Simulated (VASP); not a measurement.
Crystal: TiCd.

```
CELL_PARAMETERS angstrom
2.90400 0.00000 0.00000
0.00000 2.90400 0.00000
0.00000 0.00000 8.95400
ATOMIC_POSITIONS crystal
Cd 0.50000 0.00000 0.87000
Cd 0.00000 0.50000 0.13000
Ti 0.50000 0.00000 0.39200
Ti 0.00000 0.50000 0.60800
```

| Quantity | Value |
| --- | --- |
| Program | VASP 6.6.1 |
| Task | relaxation of cell and atoms |
| Functional | rSCAN |
| Potentials or basis | VASP PAW PBE potentials, release 64 (Cd, Ti_sv) |
| Cutoff | 600 eV |
| k mesh | 9 × 9 × 3 |
| Occupations | methfessel-paxton, width 0.1 eV |
| Spin | no spin polarisation |

At the start: pressure -0.5 GPa; volume 18.88 Å³/atom.

Problem. Where does the relaxation end?

Solution. Over 10 steps the energy falls by 2.9 meV/atom and the volume is 18.82 Å³/atom (-0.3 %); space group P4/nmm (No. 129, to 0.05 Å).

Step by step:
```
step  energy change (eV)  largest force (eV/Å)  pressure (GPa)  volume (Å³)
   1              0.0000                0.2200           -0.54        75.51
   2             -0.0054                0.1542            0.40        74.82
   3             -0.0059                0.1248            0.82        74.53
   4             -0.0096                0.0654            0.48        74.79
   5             -0.0111                0.0690            0.07        75.13
   6             -0.0112                0.0670            0.08        75.11
   7             -0.0115                0.0499            0.02        75.20
   8             -0.0117                0.0128           -0.10        75.37
   9             -0.0117                0.0063            0.08        75.25
  10             -0.0118                0.0073            0.01        75.30
```

Final structure:
```xyz
4
Lattice="2.8841 0.0000 0.0000 0.0000 2.8841 0.0000 0.0000 0.0000 9.0522" Properties=species:S:1:pos:R:3 pbc="T T T"
Cd    1.4421    0.0000    7.8369
Cd    0.0000    1.4421    1.2153
Ti    1.4421    2.8841    3.5564
Ti    0.0000    1.4421    5.4958
```

Caveat: the PAW data sets were made with another functional, which shifts forces and pressure a little.

Time and hardware: the rSCAN cell relaxation behind this (4 atoms in its input) took 30 min of wall time on one MPI rank of Intel Xeon Platinum 8488C (Sapphire Rapids). The command was `mpirun -np 1 vasp_std > vasp.out`. The host was shared, so the time is rough.
